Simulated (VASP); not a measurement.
GeH: single point with PBE

The system is GeH.

```xyz
4
Lattice="3.2341 0.0000 0.0000 -1.6170 2.8008 0.0000 0.0000 0.0000 6.2342" Properties=species:S:1:pos:R:3 pbc="T T T"
H     0.0000    1.8672    4.8242
H     1.6170    0.9336    1.4100
Ge    0.0000    1.8672    3.4106
Ge    1.6170    0.9336    2.8236
```

Measurements of this composition are mostly on another form, of space group No. 186.

The cell isn't the ideal one: C replaced by Ge, lengths x 1.247, strained and moved within the space group.

```json
{
 "Program": "VASP 6.6.1",
 "Task": "single point",
 "Functional": "PBE",
 "Potentials or basis": "VASP PAW PBE potentials, release 64 (H, Ge_d)",
 "Cutoff": "520 eV",
 "k mesh": "6 × 6 × 4",
 "Occupations": "gaussian, width 0.1 eV",
 "Spin": "no spin polarisation",
 "Dipole correction": "no",
 "Further INCAR settings": "ALGO = Normal; EDIFF = 1e-06; NBANDS = 23"
}
```

| Item | Value |
| --- | --- |
| Pressure | 75.0 GPa |
| Largest force | 6.504 eV/Å |
| Band gap on the k mesh | 1.24 eV, direct |

Forces in eV/Å, atoms in the order of the input:
```
H    0.000  0.000  2.818
H    0.000  0.000 -2.818
Ge   0.000  0.000  6.504
Ge   0.000  0.000 -6.504
```

Stress tensor (GPa, compression positive):
```
93.39  0.00  0.00
 0.00 93.39  0.00
 0.00  0.00 38.08
```

Levels at points of the mesh, in eV from the valence-band top:
```tsv
k point	band 11	band 12	band 13	band 14	band 15	band 16	band 17	band 18	band 19	band 20
(0.00, 0.00, 0.00)	-16.62	-9.37	-4.81	0.00	0.00	2.85	4.40	4.92	4.92	7.26
(0.50, 0.00, 0.00)	-12.76	-10.92	-6.53	-4.77	-3.38	2.11	2.11	3.45	7.88	8.13
(0.00, 0.00, 0.50)	-16.61	-9.55	-4.09	0.00	0.00	1.24	4.32	4.93	4.93	8.43
(0.50, 0.00, 0.50)	-12.75	-10.92	-6.65	-4.76	-3.37	2.14	2.70	4.72	6.18	6.79
```

It took 21 s on 1 thread of Intel(R) Xeon(R) Platinum 8488C (Sapphire Rapids), with other jobs on the host, peak memory 0.17 GiB.

Caveat: the cell as given lies far from equilibrium; so large a pressure means that the cell lies far from this level's equilibrium, or that cutoff or potentials fall short; forces of over 1 eV/Å show positions far from the minimum, so gaps and moduli don't describe the material at rest. A k mesh can miss the band edges.
